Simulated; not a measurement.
**TaS2 (P6_3/mmc): one cell, many starting occupations (series 2)**

Task: map the metastable states of TaS2 (P6_3/mmc) by varying the start. Cell and atoms stay fixed.

Program: an electronic-structure code. Level of theory: DFT LDA+U (U_eff = 4 eV on Ta d, around-mean-field double counting), plane waves, PAW, no spin–orbit coupling unless a run says so. These are calculated values, not measurements.

## (1) Starting point

The structure is hexagonal, space group P6_3/mmc (No. 194). The conventional cell has a = 3.314 Å, b = 3.314 Å, c = 12.097 Å, α = 90.00°, β = 90.00°, γ = 120.00°. Ta (site symmetry -6m2) is surrounded by 6 S at 2.47 Å. S (site symmetry 3m) is surrounded by 3 Ta at 2.47 Å.

Structure file:

```cif
data_structure
_symmetry_space_group_name_H-M 'P 1'
_symmetry_Int_Tables_number 1
_cell_length_a 3.3140
_cell_length_b 3.3140
_cell_length_c 12.0970
_cell_angle_alpha 90.000
_cell_angle_beta 90.000
_cell_angle_gamma 120.000
_cell_volume 115.06
loop_
_atom_site_label
_atom_site_type_symbol
_atom_site_fract_x
_atom_site_fract_y
_atom_site_fract_z
_atom_site_occupancy
Ta1 Ta 0.00000 0.00000 0.25000 1
Ta2 Ta 0.00000 0.00000 0.75000 1
S1 S 0.33333 0.66667 0.12120 1
S2 S 0.66667 0.33333 0.62120 1
S3 S 0.33333 0.66667 0.37880 1
S4 S 0.66667 0.33333 0.87880 1
```

Magnetic order typed: ferromagnetic.

The runs: random orbitals: single harmonics, second filling; random orbitals: fully mixed, first filling; random orbitals: single harmonics, first filling; random orbitals: fully mixed, one electron fewer; random orbitals: drawn by pairs, second filling.

An earlier series on this cell reached its lowest free state from «from atoms, default search», perhaps among other starts (it ended without moments).

## (2) Random orbitals: single harmonics, second filling

input.yaml

```yaml
crystal:
  lattice:
    - [3.31400052, 0.0, 0.0]
    - [-1.65700026, 2.87000864, 0.0]
    - [0.0, 0.0, 12.09699905]
  atoms:
    - { symbol: Ta, position: [0.0, 0.0, 0.25], spin: 1.0 }
    - { symbol: Ta, position: [0.0, 0.0, 0.75], spin: 1.0 }
    - { symbol: S, position: [0.3333333333, 0.6666666667, 0.1212] }
    - { symbol: S, position: [0.6666666667, 0.3333333333, 0.6212] }
    - { symbol: S, position: [0.3333333333, 0.6666666667, 0.3788] }
    - { symbol: S, position: [0.6666666667, 0.3333333333, 0.8788] }
basis:
  ecutwfc: 420
  ecutrho_ratio: 4
kpoints:
  mp_grid: { grid: [7, 7, 2] }
hamiltonian:
  xc: lda
  hubbard:
    sites:
      - { site: 0, l: d, u_eff: 4.0, starting_ns: [{ spin: up, occupation_matrix: s0up }, { spin: down, occupation_matrix: s0down }] }
      - { site: 1, l: d, u_eff: 4.0, starting_ns: [{ spin: up, occupation_matrix: s1up }, { spin: down, occupation_matrix: s1down }] }
    double_counting: amf
    occupation_matrices:
      s0up:
        matrix:
          - [0.02, 0.0, 0.0, 0.0, 0.0]
          - [0.0, 0.02, 0.0, 0.0, 0.0]
          - [0.0, 0.0, 0.02, 0.0, 0.0]
          - [0.0, 0.0, 0.0, 0.02, 0.0]
          - [0.0, 0.0, 0.0, 0.0, 0.97]
      s0down:
        matrix:
          - [0.02, 0.0, 0.0, 0.0, 0.0]
          - [0.0, 0.02, 0.0, 0.0, 0.0]
          - [0.0, 0.0, 0.02, 0.0, 0.0]
          - [0.0, 0.0, 0.0, 0.02, 0.0]
          - [0.0, 0.0, 0.0, 0.0, 0.02]
      s1up:
        matrix:
          - [0.02, 0.0, 0.0, 0.0, 0.0]
          - [0.0, 0.02, 0.0, 0.0, 0.0]
          - [0.0, 0.0, 0.02, 0.0, 0.0]
          - [0.0, 0.0, 0.0, 0.02, 0.0]
          - [0.0, 0.0, 0.0, 0.0, 0.97]
      s1down:
        matrix:
          - [0.02, 0.0, 0.0, 0.0, 0.0]
          - [0.0, 0.02, 0.0, 0.0, 0.0]
          - [0.0, 0.0, 0.02, 0.0, 0.0]
          - [0.0, 0.0, 0.0, 0.02, 0.0]
          - [0.0, 0.0, 0.0, 0.0, 0.02]
    ns_hold: { iters: 5 }
scf:
  occupations: { method: gaussian, width: 0.05 }
  lower_state_search: "off"
  max_iter: 150
output:
  forces: true
  stress: true
  eigenvalues: true
  populations: true
  hubbard: { sites: [{ site: 0, l: d }, { site: 1, l: d }] }
magnetization:
  spin_polarized: true
```

The typed matrices put 0.97 on the chosen orbitals and 0.02 on the others, and are held for 5 cycles.

Run with:

```sh
> dft run input.yaml --threads 4 --pin off --max-ram 6144MiB --backend cpu --events-out ev --progress --plain --runs-dir out
```

What it wrote, cut to the lines that bear on the results:

```text
Warning: crystal.symmetry: narrowed to the stabiliser of the occupation matrices — unitary ops 24 → 8; lowered by the specified shells (site 0, l: d), (site 1, l: d); largest admitted image defect 8.9e-16, smallest excluded 7.1e-1 — at a splitting's scale: the group the occupation [...]
Warning: RAYON_NUM_THREADS=4 ignored (pool sized by the plan → 4); use --threads N
Ta: projections on atomic orbitals take those of the free atom [Kr 4d10 4f14] 5s2 5p6 5d3 6s2, of charge +0.00 (hamiltonian.pseudopotentials.projection_atoms); the dataset's partial waves leave at most 6.0e-5 of an orbital's norm unspanned inside its sphere
S: projections on atomic orbitals take those of the free atom [Ne] 3s2 3p4, of charge +0.00 (hamiltonian.pseudopotentials.projection_atoms); the dataset's partial waves leave at most 1.6e-7 of an orbital's norm unspanned inside its sphere
[...]
Pseudopotentials: kind: paw
Pseudopotential: Ta, paw, valence charge 13, recommended cutoff 420 eV (normal), Ta.paw
Pseudopotential: S, paw, valence charge 6, recommended cutoff 420 eV (normal), S.paw
Functional definition: SPW92
[...]
Crystal: 6 atoms, lattice volume = 115.057 Å³
Basis set: ecut = 420 eV, 2261 PW (Γ)
Bands: 32, of which v1, the nominal top of the filled ones, is band 25 counted from 1 (24 counted from 0)
Symmetry: 8 space group operations
k-points: 32 of 98
[...]
Starting moments: Σ|m| = 2 μB on 2 of 6 sites
[...]
SCF iter   1: F=—  HF=-22849.724017 eV  |F-HF|=—  |Δ(HF+E_count)|=         —  Δρ=3.20e-2 (↑3.09e-2 ↓3.20e-2)  dr2=6.29e0  dr2_m=5.26e-1  M=0.755 μB ∫|m|=0.856 μB  β_m=0.30  ethr=3.10e-3  ⟨swp⟩=6.1  Hψ=9518  notcnv=0
[...]
WARN: hamiltonian.hubbard: on 2 of 4 specified blocks the occupation matrix of this SCF's result fails the test of the specified filling. At site 0 ↑ (sites count from 0 in the list of atoms of the cell that this SCF solves) the least filled combination of the orbitals specified full has [...]
--- Stress (GPa, compression-positive) ---
       -4.475670       0.000000      -0.000000
        0.000000      -4.475480       0.000000
       -0.000000       0.000000      -3.639182
  P = ⅓ Tr σ = -4.1968 GPa (-41.968 kbar)
--- Band table (eV; the first three rows and the last of 64) ---
[...]
Occupation matrices written to <dir>
--- Löwdin populations: 6 sites ---
  site symbol       q [e]    m [muB]
     0     Ta     12.4790     0.2642
     1     Ta     12.4790     0.2642
     2      S      6.1585     0.0302
     3      S      6.1585     0.0302
     4      S      6.1585     0.0302
     5      S      6.1585     0.0302
  spilling = 0.008158 (of n_electrons = 50.000000)
--- Occupation matrices: 2 shells (run DFT+U table (all-electron-ortho-atomic); ε = 1.18e-3) ---
  Ta0 d_5D: site group D3h (-6m2)
  Ta0 d_5D up     Tr n = 2.0845  λ = 0.399 0.399 0.420 0.420 0.446  [2× xz 0.50 E''(1.00) | 2× x2-y2 0.50 E'(1.00) | z2 1.00 A1'(1.00)]
  Ta0 d_5D dn     Tr n = 1.8251  λ = 0.299 0.353 0.353 0.410 0.410  [z2 1.00 A1'(1.00) | 2× xy 0.50 E'(1.00) | 2× xz 0.50 E''(1.00)]
  specified occupation → Ta0 d_5D up: matrix, ‖Δ‖_F = 0.9650, Tr Δ = -1.0345, displaced = 1.0670, d_λ = 0.9392; orbital distance = 1.4142
  specified occupation → Ta0 d_5D dn: matrix, ‖Δ‖_F = 0.7771, Tr Δ = -1.7251, displaced = 0.8625, d_λ = 0.7771; orbital distance = 0.0000
  Ta1 d_5D: site group D3h (-6m2)
  Ta1 d_5D up     Tr n = 2.0845  λ = 0.399 0.399 0.420 0.420 0.446  [2× xz 0.50 E''(1.00) | 2× x2-y2 0.50 E'(1.00) | z2 1.00 A1'(1.00)]
  Ta1 d_5D dn     Tr n = 1.8251  λ = 0.299 0.353 0.353 0.410 0.410  [z2 1.00 A1'(1.00) | 2× xy 0.50 E'(1.00) | 2× xz 0.50 E''(1.00)]
  specified occupation → Ta1 d_5D up: matrix, ‖Δ‖_F = 0.9650, Tr Δ = -1.0345, displaced = 1.0670, d_λ = 0.9392; orbital distance = 1.4142
  specified occupation → Ta1 d_5D dn: matrix, ‖Δ‖_F = 0.7771, Tr Δ = -1.7251, displaced = 0.8625, d_λ = 0.7771; orbital distance = 0.0000
  Tr n, λ and their labels are of the run-group-symmetrised matrices; stabiliser: 24 of 48 elements of G0×{1,Θ} (closed), max defect 2.4e-5 at τ = 2.5e-4
```

Wall time 6 s (4 threads of Intel Xeon Platinum 8488C (Sapphire Rapids), shared host); peak memory 0.67 GiB.

It ends with no gap, pressure -4.2 GPa, moments in spheres Ta 0.13 μB, largest force component 0.26 eV/Å, 8 symmetry operations imposed. The program reports that the typed filling wasn't kept.

The shells' filling, with natural orbitals sorted by occupation:

| shell | channel | electrons | over 0.8 | 0.2 to 0.8 | under 0.2 |
| --- | --- | --- | --- | --- | --- |
| Ta 5d (atom 1) | up | 2.08 | 0 | 5 | 0 |
| Ta 5d (atom 1) | down | 1.83 | 0 | 5 | 0 |

## (3) Random orbitals: fully mixed, first filling

Changes to input.yaml since step 2:

```diff
@@ -27,7 +27,7 @@
         matrix:
-          - [0.02, 0.0, 0.0, 0.0, 0.0]
-          - [0.0, 0.02, 0.0, 0.0, 0.0]
-          - [0.0, 0.0, 0.02, 0.0, 0.0]
-          - [0.0, 0.0, 0.0, 0.02, 0.0]
-          - [0.0, 0.0, 0.0, 0.0, 0.97]
+          - [0.22967, 0.16952, -0.20521, -0.05353, -0.2855]
+          - [0.16952, 0.15706, -0.16591, -0.04328, -0.23083]
+          - [-0.20521, -0.16591, 0.22084, 0.05239, 0.27943]
+          - [-0.05353, -0.04328, 0.05239, 0.03367, 0.07289]
+          - [-0.2855, -0.23083, 0.27943, 0.07289, 0.40877]
       s0down:
@@ -41,7 +41,7 @@
         matrix:
-          - [0.02, 0.0, 0.0, 0.0, 0.0]
-          - [0.0, 0.02, 0.0, 0.0, 0.0]
-          - [0.0, 0.0, 0.02, 0.0, 0.0]
-          - [0.0, 0.0, 0.0, 0.02, 0.0]
-          - [0.0, 0.0, 0.0, 0.0, 0.97]
+          - [0.22967, 0.16952, -0.20521, -0.05353, -0.2855]
+          - [0.16952, 0.15706, -0.16591, -0.04328, -0.23083]
+          - [-0.20521, -0.16591, 0.22084, 0.05239, 0.27943]
+          - [-0.05353, -0.04328, 0.05239, 0.03367, 0.07289]
+          - [-0.2855, -0.23083, 0.27943, 0.07289, 0.40877]
       s1down:
@@ -53,3 +53,3 @@
           - [0.0, 0.0, 0.0, 0.0, 0.02]
-    ns_hold: { iters: 5 }
+    ns_hold: until_converged
 scf:
```

The typed matrices are held until the SCF converges, then released.

Run with:

```sh
> dft run input.yaml --threads 4 --pin off --max-ram 6144MiB --backend cpu --events-out ev --progress --plain --runs-dir out
```

What it wrote, cut to the lines that bear on the results:

```text
Warning: crystal.symmetry: narrowed to the stabiliser of the occupation matrices — unitary ops 24 → 2; lowered by the specified shells (site 0, l: d), (site 1, l: d); largest admitted image defect 2.2e-16, smallest excluded 2.2e-1 — at a splitting's scale: the group the occupation [...]
Warning: RAYON_NUM_THREADS=4 ignored (pool sized by the plan → 4); use --threads N
Ta: projections on atomic orbitals take those of the free atom [Kr 4d10 4f14] 5s2 5p6 5d3 6s2, of charge +0.00 (hamiltonian.pseudopotentials.projection_atoms); the dataset's partial waves leave at most 6.0e-5 of an orbital's norm unspanned inside its sphere
S: projections on atomic orbitals take those of the free atom [Ne] 3s2 3p4, of charge +0.00 (hamiltonian.pseudopotentials.projection_atoms); the dataset's partial waves leave at most 1.6e-7 of an orbital's norm unspanned inside its sphere
[...]
[... 4 set-up lines as earlier in the session ...]
[...]
Crystal: 6 atoms, lattice volume = 115.057 Å³
Basis set: ecut = 420 eV, 2261 PW (Γ)
Bands: 32, of which v1, the nominal top of the filled ones, is band 25 counted from 1 (24 counted from 0)
[...]
WARN: the starting moments were not kept: the SCF closed with an absolute magnetisation of 5.6e-5 μB, where they sum to 2 μB in size (2 sites). That is at most 0.1 of that sum. Measured as dr2_m measures the in/out step, that magnetisation stands 2.1e-10 eV from none, at or under the [...]
WARN: hamiltonian.hubbard: on 2 of 4 specified blocks the occupation matrix of this SCF's result fails the test of the specified filling. At site 0 ↑ (sites count from 0 in the list of atoms of the cell that this SCF solves) the least filled combination of the orbitals specified full has [...]
     2      S      6.1583    -0.0000
     3      S      6.1583    -0.0000
     4      S      6.1583    -0.0000
     5      S      6.1583    -0.0000
  spilling = 0.008153 (of n_electrons = 50.000000)
--- Occupation matrices: 2 shells (run DFT+U table (all-electron-ortho-atomic); ε = 7.30e-4) ---
  Ta0 d_5D: site group D3h (-6m2)
  Ta0 d_5D up     Tr n = 1.9538  λ = 0.365 0.390 0.390 0.405 0.405  [z2 1.00 A1'(1.00) | 2× x2-y2 0.50 E'(1.00) | 2× xz 0.50 E''(1.00)]
  Ta0 d_5D dn     Tr n = 1.9538  λ = 0.365 0.390 0.390 0.405 0.405  [z2 1.00 A1'(1.00) | 2× x2-y2 0.50 E'(1.00) | 2× xz 0.50 E''(1.00)]
  specified occupation → Ta0 d_5D up: matrix, ‖Δ‖_F = 0.9427, Tr Δ = -0.9038, displaced = 1.0325, d_λ = 0.9273; orbital distance = 1.0697
  specified occupation → Ta0 d_5D dn: matrix, ‖Δ‖_F = 0.8297, Tr Δ = -1.8538, displaced = 0.9269, d_λ = 0.8297; orbital distance = 0.0000
  Ta1 d_5D: site group D3h (-6m2)
  Ta1 d_5D up     Tr n = 1.9538  λ = 0.365 0.390 0.390 0.405 0.405  [z2 1.00 A1'(1.00) | 2× x2-y2 0.50 E'(1.00) | 2× xz 0.50 E''(1.00)]
  Ta1 d_5D dn     Tr n = 1.9538  λ = 0.365 0.390 0.390 0.405 0.405  [z2 1.00 A1'(1.00) | 2× x2-y2 0.50 E'(1.00) | 2× xz 0.50 E''(1.00)]
  specified occupation → Ta1 d_5D up: matrix, ‖Δ‖_F = 0.9427, Tr Δ = -0.9038, displaced = 1.0325, d_λ = 0.9273; orbital distance = 1.0697
  specified occupation → Ta1 d_5D dn: matrix, ‖Δ‖_F = 0.8297, Tr Δ = -1.8538, displaced = 0.9269, d_λ = 0.8297; orbital distance = 0.0000
  Tr n, λ and their labels are of the run-group-symmetrised matrices; stabiliser: 48 of 48 elements of G0×{1,Θ} (closed), max defect 2.2e-5 at τ = 1.5e-4
```

Run time: 13 s. Hardware: 4 threads of Intel Xeon Platinum 8488C (Sapphire Rapids), shared host; peak memory 0.78 GiB.

It ends with no gap, pressure -4.3 GPa, no moment over 0.05 μB in any sphere, largest force component 0.33 eV/Å, 2 symmetry operations imposed. The program reports that the typed filling wasn't kept.

How the shells are filled (orbitals counted by the eigenvalues of the occupation matrices):

| shell | channel | electrons | over 0.8 | 0.2 to 0.8 | under 0.2 |
| --- | --- | --- | --- | --- | --- |
| Ta 5d (atom 1) | up | 1.95 | 0 | 5 | 0 |
| Ta 5d (atom 1) | down | 1.95 | 0 | 5 | 0 |

## (4) Random orbitals: single harmonics, first filling

Changes to input.yaml since step 3:

```diff
@@ -27,7 +27,7 @@
         matrix:
-          - [0.22967, 0.16952, -0.20521, -0.05353, -0.2855]
-          - [0.16952, 0.15706, -0.16591, -0.04328, -0.23083]
-          - [-0.20521, -0.16591, 0.22084, 0.05239, 0.27943]
-          - [-0.05353, -0.04328, 0.05239, 0.03367, 0.07289]
-          - [-0.2855, -0.23083, 0.27943, 0.07289, 0.40877]
+          - [0.02, 0.0, 0.0, 0.0, 0.0]
+          - [0.0, 0.02, 0.0, 0.0, 0.0]
+          - [0.0, 0.0, 0.02, 0.0, 0.0]
+          - [0.0, 0.0, 0.0, 0.97, 0.0]
+          - [0.0, 0.0, 0.0, 0.0, 0.02]
       s0down:
@@ -41,7 +41,7 @@
         matrix:
-          - [0.22967, 0.16952, -0.20521, -0.05353, -0.2855]
-          - [0.16952, 0.15706, -0.16591, -0.04328, -0.23083]
-          - [-0.20521, -0.16591, 0.22084, 0.05239, 0.27943]
-          - [-0.05353, -0.04328, 0.05239, 0.03367, 0.07289]
-          - [-0.2855, -0.23083, 0.27943, 0.07289, 0.40877]
+          - [0.02, 0.0, 0.0, 0.0, 0.0]
+          - [0.0, 0.02, 0.0, 0.0, 0.0]
+          - [0.0, 0.0, 0.02, 0.0, 0.0]
+          - [0.0, 0.0, 0.0, 0.97, 0.0]
+          - [0.0, 0.0, 0.0, 0.0, 0.02]
       s1down:
@@ -53,3 +53,3 @@
           - [0.0, 0.0, 0.0, 0.0, 0.02]
-    ns_hold: until_converged
+    ns_hold: { iters: 12 }
 scf:
```

The typed matrices put 0.97 on the chosen orbitals and 0.02 on the others, and are held for 12 cycles.

Run with:

```sh
> dft run input.yaml --threads 4 --pin off --max-ram 6144MiB --backend cpu --events-out ev --progress --plain --runs-dir out
```

What it wrote, cut to the lines that bear on the results:

```text
Warning: crystal.symmetry: narrowed to the stabiliser of the occupation matrices — unitary ops 24 → 8; lowered by the specified shells (site 0, l: d), (site 1, l: d); largest admitted image defect 8.9e-16, smallest excluded 7.1e-1 — at a splitting's scale: the group the occupation [...]
Warning: RAYON_NUM_THREADS=4 ignored (pool sized by the plan → 4); use --threads N
Ta: projections on atomic orbitals take those of the free atom [Kr 4d10 4f14] 5s2 5p6 5d3 6s2, of charge +0.00 (hamiltonian.pseudopotentials.projection_atoms); the dataset's partial waves leave at most 6.0e-5 of an orbital's norm unspanned inside its sphere
S: projections on atomic orbitals take those of the free atom [Ne] 3s2 3p4, of charge +0.00 (hamiltonian.pseudopotentials.projection_atoms); the dataset's partial waves leave at most 1.6e-7 of an orbital's norm unspanned inside its sphere
[...]
[... 4 set-up lines as earlier in the session ...]
[...]
Crystal: 6 atoms, lattice volume = 115.057 Å³
[...]
WARN: hamiltonian.hubbard: on 2 of 4 specified blocks the occupation matrix of this SCF's result fails the test of the specified filling. At site 0 ↑ (sites count from 0 in the list of atoms of the cell that this SCF solves) the least filled combination of the orbitals specified full has [...]
--- Occupation matrices: 2 shells (run DFT+U table (all-electron-ortho-atomic); ε = 4.56e-4) ---
  Ta0 d_5D: site group D3h (-6m2)
  Ta0 d_5D up     Tr n = 2.0845  λ = 0.399 0.399 0.420 0.420 0.446  [2× xz 0.50 E''(1.00) | 2× x2-y2 0.50 E'(1.00) | z2 1.00 A1'(1.00)]
  Ta0 d_5D dn     Tr n = 1.8251  λ = 0.299 0.353 0.353 0.410 0.410  [z2 1.00 A1'(1.00) | 2× x2-y2 0.50 E'(1.00) | 2× xz 0.50 E''(1.00)]
  specified occupation → Ta0 d_5D up: matrix, ‖Δ‖_F = 0.9650, Tr Δ = -1.0345, displaced = 1.0670, d_λ = 0.9392; orbital distance = 1.4142
  specified occupation → Ta0 d_5D dn: matrix, ‖Δ‖_F = 0.7771, Tr Δ = -1.7251, displaced = 0.8625, d_λ = 0.7771; orbital distance = 0.0000
  Ta1 d_5D: site group D3h (-6m2)
  Ta1 d_5D up     Tr n = 2.0845  λ = 0.399 0.399 0.420 0.420 0.446  [2× xz 0.50 E''(1.00) | 2× x2-y2 0.50 E'(1.00) | z2 1.00 A1'(1.00)]
  Ta1 d_5D dn     Tr n = 1.8251  λ = 0.299 0.353 0.353 0.410 0.410  [z2 1.00 A1'(1.00) | 2× x2-y2 0.50 E'(1.00) | 2× xz 0.50 E''(1.00)]
  specified occupation → Ta1 d_5D up: matrix, ‖Δ‖_F = 0.9650, Tr Δ = -1.0345, displaced = 1.0670, d_λ = 0.9392; orbital distance = 1.4142
  specified occupation → Ta1 d_5D dn: matrix, ‖Δ‖_F = 0.7771, Tr Δ = -1.7251, displaced = 0.8625, d_λ = 0.7771; orbital distance = 0.0000
  Tr n, λ and their labels are of the run-group-symmetrised matrices; stabiliser: 24 of 48 elements of G0×{1,Θ} (closed), max defect 1.3e-5 at τ = 9.7e-5
```

Wall time 10 s (4 threads of Intel Xeon Platinum 8488C (Sapphire Rapids), shared host); peak memory 0.66 GiB.

It ends with no gap, pressure -4.2 GPa, moments in spheres Ta 0.13 μB, largest force component 0.26 eV/Å, 8 symmetry operations imposed. The program reports that the typed filling wasn't kept.

How the shells are filled (orbitals counted by the eigenvalues of the occupation matrices):

| shell | channel | electrons | over 0.8 | 0.2 to 0.8 | under 0.2 |
| --- | --- | --- | --- | --- | --- |
| Ta 5d (atom 1) | up | 2.08 | 0 | 5 | 0 |
| Ta 5d (atom 1) | down | 1.83 | 0 | 5 | 0 |

(Continued in part 2 of 2.)
